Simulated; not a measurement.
## PtSeS in the P3m1 structure: from stress constants e to strain constants d — the program, plane waves and PAW

Space group P3m1 (No. 156), 3 atoms in the cell of the first input below: a = 3.664 Å, b = 3.664 Å, c = 6.287 Å, α = 90.00°, β = 90.00°, γ = 120.00°.

The structure comes from the Materials Project database of computed cells (whether it is a measured phase wasn't checked), relaxed without spin–orbit coupling to zero pressure (pressure 0.0 GPa with this functional, without spin–orbit coupling). Functional: PBE.

Input:

```yaml
crystal:
  lattice:
    - [3.6644756805, 0.0, 0.0]
    - [-1.8322378402, 3.1735290308, 0.0]
    - [0.0, 0.0, 6.2866444642]
  atoms:
    - { symbol: Pt, position: [0.3333333333, 0.6666666667, 0.0069187116] }
    - { symbol: S, position: [0.6666666667, 0.3333333333, 0.198328446] }
    - { symbol: Se, position: [0.0, 0.0, 0.7947528423] }
basis:
  ecutwfc: 420
  ecutrho_ratio: 4
kpoints:
  mp_grid: { grid: [10, 10, 6] }
hamiltonian:
  xc: pbe
scf:
  occupations: { method: fixed }
output:
  forces: true
  stress: true
  eigenvalues: true
  polarization: {}
elastic:
  mode: relaxed_ion
  stencil: two_point
```

```bash
dft run input.yaml --threads 4 --pin off --max-ram 9216MiB --backend cpu --events-out ev --progress --plain --runs-dir out
```

Time: 2.4 min on 4 threads of Intel(R) Xeon(R) 6975P-C (Granite Rapids) (shared host), peak memory 0.76 GiB.

Elastic constants with relaxed ions (GPa, engineering shears):

```
       xx     yy   zz    yz    xz    xy
xx  124.7   33.8  2.7  -0.6   0.0   0.0
yy   33.8  124.7  2.7   0.6   0.0   0.0
zz    2.7    2.7  2.2   0.0   0.0   0.0
yz   -0.6    0.6  0.0   0.9   0.0   0.0
xz    0.0    0.0  0.0   0.0   0.9  -0.6
xy    0.0    0.0  0.0   0.0  -0.6  45.4
```

Proper piezoelectric stress tensor e (C/m²):

```csv
,xx,yy,zz,yz,xz,xy
x,0.000,0.000,0.000,0.000,0.056,0.092
y,0.092,-0.092,0.000,0.056,0.000,0.000
z,0.029,0.029,0.172,0.000,0.000,0.000
```

Signs follow the polarity of the cell as typed: the inverted crystal has all signs reversed.

Question: Which piezoelectric strain constant d is largest in size (symmetry may tie others with it)?

Answer: d = e C⁻¹ gives d(z; zz) = 80.5 pC/N. It is large because the crystal is soft to this strain: 1/(C⁻¹) for zz is 2.1 GPa, against 125 GPa for the stiffest diagonal constant.

```csv
,xx,yy,zz,yz,xz,xy
x,0.0,0.0,0.0,0.0,65.0,2.9
y,1.5,-1.5,0.0,65.0,0.0,0.0
z,-1.2,-1.2,80.5,0.0,0.0,0.0
```

Caveats: no phonons were computed, so distortions that enlarge the cell are untested, and the real phase may be another, perhaps a centrosymmetric one without piezoelectricity; no spin-orbit coupling, which matters for these elements; one direction is soft, so d depends strongly on the cell and, in layered crystals, on dispersion forces that the functional lacks.

The large d(z; zz) reflects weak resistance to strain more than a strong polar response. Its stress constant, 0.172 C/m², is only about twice the in-plane 0.092 C/m², yet the strain constants are 80.5 and 1.5 pC/N. Covalent Pt–chalcogen bonds stiffen each layer, while stretching along c mainly opens the weakly bonded gap between layers. Easy sliding of the layers likewise explains the 65.0 pC/N shear response.

The polarity itself comes from having S on one face of the layer and Se on the other; the parent octahedral PtS₂ and PtSe₂ layers have inversion symmetry and no piezoelectricity. The sign change from e(z; xx) to d(z; xx) is elastic: in-plane tension also contracts the soft c axis, and that contribution outweighs the direct one.

The c axis of 6.287 Å is much longer than in bulk PtS₂ and PtSe₂, probably because missing dispersion attraction leaves the layers too far apart. The two large d values are therefore probably overestimates, and the calculation supports their mechanism better than their magnitude.
